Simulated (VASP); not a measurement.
# MgTe (Fm-3m) in VASP: notebook, part 2 of 2

VASP 6.6.1.

## Step 5: Single point, r2SCAN50+ULG, spin-orbit coupling, no magnetisation

The input, run.py:

```python
from ase.calculators.vasp import Vasp
from ase.dft.bandgap import bandgap
from ase.io import read

atoms = read('POSCAR')
calc = Vasp(
    directory='calc',
    pp='PBE',
    setups='recommended',
    prec='Accurate',
    encut=520,
    ediff=1e-06,
    ismear=0,
    sigma=0.05,
    lreal=False,
    lasph=True,
    nelm=60,
    algo='Normal',
    isif=2,
    lwave=False,
    lcharg=True,
    lorbit=11,
    lsorbit=True,
    gga_compat=False,
    metagga='R2SCAN',
    lhfcalc=True,
    aexx=0.5,
    lmixtau=True,
    precfock='Normal',
    hfrcut=-1,
    ivdw=3,
    lvhar=True,
    kpts=[4, 4, 4],
    gamma=True,
    nbands=20,
)
atoms.calc = calc

print('energy (eV):', atoms.get_potential_energy())
print('free energy (eV):', atoms.get_potential_energy(force_consistent=True))
print('forces (eV/A):')
print(atoms.get_forces())
print('stress (eV/A^3, Voigt):', atoms.get_stress())
print('Fermi level (eV):', calc.get_fermi_level())
gap, top, bottom = bandgap(calc)
print('band gap (eV):', gap, 'from (spin, k, band)', top, 'to', bottom)
```

The input, POSCAR:

```
MgTe
1.0
    0.0000000000      2.9723952200      2.9723952200
    2.9723952200      0.0000000000      2.9723952200
    2.9723952200      2.9723952200      0.0000000000
Te Mg
1 1
Direct
    0.5000000000      0.5000000000      0.5000000000
    0.0000000000      0.0000000000      0.0000000000
```

Potentials or basis: VASP PAW PBE potentials, release 64 (Te, Mg).

Command:

```sh
python run.py
```

What it wrote:

```text
energy (eV): -22.93646865
free energy (eV): -22.93646865
forces (eV/A):
[[ 0. -0.  0.]
 [-0.  0. -0.]]
stress (eV/A^3, Voigt): [ 1.53555739e-02  1.53555739e-02  1.53555739e-02 -9.80372563e-07
 -9.80803227e-07 -9.80372563e-07]
Fermi level (eV): 3.40671189
band gap (eV): 2.9946 from (spin, k, band) (0, np.int64(0), np.int64(7)) to (0, np.int64(12), np.int64(8))
```

OUTCAR:

```text
AEXX = 0.500000
   ENCUT = 520.000000
   EDIFF = 1.00e-06
   METAGGA = R2SCAN
   PREC = Accurate
   PRECFOCK = Normal
   ISIF = 2
   ISMEAR = 0
   LORBIT = 11
   NELM = 60
   IVDW = 3
   LASPH = .TRUE.
   LHFCALC = .TRUE.
   LSORBIT = .TRUE.
   LREAL = .FALSE.
  IVDW =   3

 ion  position               nearest neighbor table
   1  0.500  0.500  0.500-   2 2.97   2 2.97   2 2.97   2 2.97   2 2.97   2 2.97
   2  0.000  0.000  0.000-   1 2.97   1 2.97   1 2.97   1 2.97   1 2.97   1 2.97

  LATTYP: Found a face centered cubic cell.
 ALAT       =     5.9447904400

  Lattice vectors:

 A1 = (   0.0000000000,   2.9723952200,   2.9723952200)
 A2 = (   2.9723952200,   0.0000000000,   2.9723952200)
 A3 = (   2.9723952200,   2.9723952200,   0.0000000000)

Analysis of symmetry for initial positions (statically):
=====================================================================
 Subroutine PRICEL returns:
 Original cell was already a primitive cell.

 Routine SETGRP: Setting up the symmetry group for a
 face centered cubic supercell.

[... 561 lines left out ...]
     0.0000000     0.0000000     0.0000000     0.0000000     0.0000000     0.0000000     0.0000000
     0.0000000     0.0000000     0.0000000     0.0000000     0.0000000     0.0000000     0.0000000
     0.0000000     0.0000000     0.0000000     0.0000000     0.0000000     0.0000000     0.0000000
     0.0000000     0.0000000     0.0000000     0.0000000     0.0000000     0.0000000     0.0000000
     0.0000000     0.0000000     0.0000000     0.0000000     0.0000000     0.0000000     0.0000000
     0.0000000     0.0000000     0.0000000     0.0000000     0.0000000     0.0000000     0.0000000

 Ion:    2  E_soc:     -0.0000587
 l=   1
     0.0000000    -0.0000097    -0.0000097
    -0.0000097     0.0000000    -0.0000097
    -0.0000097    -0.0000097     0.0000000
 l=   2
     0.0000000     0.0000000     0.0000000     0.0000000    -0.0000001
     0.0000000     0.0000000    -0.0000001     0.0000000    -0.0000000
     0.0000000    -0.0000001     0.0000000    -0.0000001     0.0000000
     0.0000000     0.0000000    -0.0000001     0.0000000    -0.0000000
    -0.0000001    -0.0000000     0.0000000    -0.0000000     0.0000000
 l=   3
     0.0000000     0.0000000     0.0000000     0.0000000     0.0000000     0.0000000     0.0000000
     0.0000000     0.0000000     0.0000000     0.0000000     0.0000000     0.0000000     0.0000000
     0.0000000     0.0000000     0.0000000     0.0000000     0.0000000     0.0000000     0.0000000
     0.0000000     0.0000000     0.0000000     0.0000000     0.0000000     0.0000000     0.0000000
     0.0000000     0.0000000     0.0000000     0.0000000     0.0000000     0.0000000     0.0000000
     0.0000000     0.0000000     0.0000000     0.0000000     0.0000000     0.0000000     0.0000000
     0.0000000     0.0000000     0.0000000     0.0000000     0.0000000     0.0000000     0.0000000

 total charge

# of ion       s       p       d       tot
------------------------------------------
    1        1.266   2.579   0.008   3.854
    2        0.123   0.105   0.024   0.252
--------------------------------------------------
tot          1.389   2.684   0.032   4.106

 magnetization (x)

# of ion       s       p       d       tot
------------------------------------------
    1       -0.000   0.000  -0.000   0.000
    2        0.000  -0.000   0.000   0.000
--------------------------------------------------
tot         -0.000   0.000  -0.000   0.000

 magnetization (y)

# of ion       s       p       d       tot
------------------------------------------
    1       -0.000   0.000  -0.000   0.000
    2        0.000  -0.000   0.000   0.000
--------------------------------------------------
tot         -0.000   0.000  -0.000   0.000

 magnetization (z)

# of ion       s       p       d       tot
------------------------------------------
    1       -0.000   0.000  -0.000   0.000
    2        0.000  -0.000   0.000   0.000
--------------------------------------------------
tot         -0.000   0.000  -0.000   0.000
```

INCAR:

```text
AEXX = 0.500000
ENCUT = 520.000000
SIGMA = 0.050000
HFRCUT = -1.000000
EDIFF = 1.00e-06
ALGO = Normal
METAGGA = R2SCAN
PREC = Accurate
PRECFOCK = Normal
ISIF = 2
ISMEAR = 0
LORBIT = 11
NBANDS = 20
NELM = 60
IVDW = 3
LASPH = .TRUE.
LCHARG = .TRUE.
LHFCALC = .TRUE.
LVHAR = .TRUE.
LWAVE = .FALSE.
LSORBIT = .TRUE.
LMIXTAU = .TRUE.
GGA_COMPAT = .FALSE.
LREAL = .FALSE.
```

It took 34 min on 1 thread of Intel Xeon Platinum 8375C at 2.90GHz (Ice Lake), shared host; peak memory 0.4 GiB.

What came out:

```
Free energy                                           : -22.9365 eV
Pressure                                              : -2.5 GPa
Valence electrons inside the program's atomic spheres : Te 3.85; Mg 0.25
Dispersion energy per atom                            : -0.128 eV
```

Caveat: the k mesh is coarse (spacing up to 0.46 Å⁻¹), so the values aren't converged, least of all with exact exchange; the PAW data sets were made with another functional, which shifts forces and pressure a little.

## Step 6: For comparison

An earlier run on the cell as given: functional PBE; potentials or basis VASP PAW PBE potentials, release 64 (Te, Mg); cutoff 520 eV; k mesh 8 × 8 × 8; occupations fermi-dirac, width 0.05 eV; no spin polarisation.

* Pressure: 0.7 GPa
* Band gap on the k mesh: 0.43 eV, indirect (least direct gap 2.19 eV)

## Step 7: Overview

| task | level | spin | cell | k mesh | cutoff (eV) | smearing | ladder | grid for exact exchange (PRECFOCK) | screening parameter | exchange at q = 0 | mesh quality | gap on the mesh (eV) | pressure (GPa) |
| --- | --- | --- | --- | --- | --- | --- | --- | --- | --- | --- | --- | --- | --- |
| relaxation of cell and atoms | HSE06 | off | relaxed | 6 × 6 × 6 | 600 | gaussian 0.02 eV | gaps | Fast | 0.2 1/A | - | not flagged | 1.06 | 0.0 |
| single point | RPBE | off | as given | 8 × 8 × 8 | 500 | gaussian 0.05 eV | - | - | - | - | not flagged | 0.53 | 2.0 |
| single point | r2SCAN50+ULG | SOC, no magnetisation | as given | 4 × 4 × 4 | 520 | gaussian 0.05 eV | - | Normal | - | truncated | coarse | - | -2.5 |
| single point | PBE | off | as given | 8 × 8 × 8 | 520 | fermi-dirac 0.05 eV | - | - | - | - | not flagged | 0.43 | 0.7 |

Alike in all rows: potentials or basis VASP PAW PBE potentials, release 64 (Te, Mg).

Caveats: some runs use coarse meshes; the PAW data sets were made with another functional, which shifts forces and pressure a little (some runs); spin-orbit coupling is left out, which moves the levels of the heavy elements (some runs).

Total energies depend on the potentials used, so only differences within one code and one set of settings carry meaning.
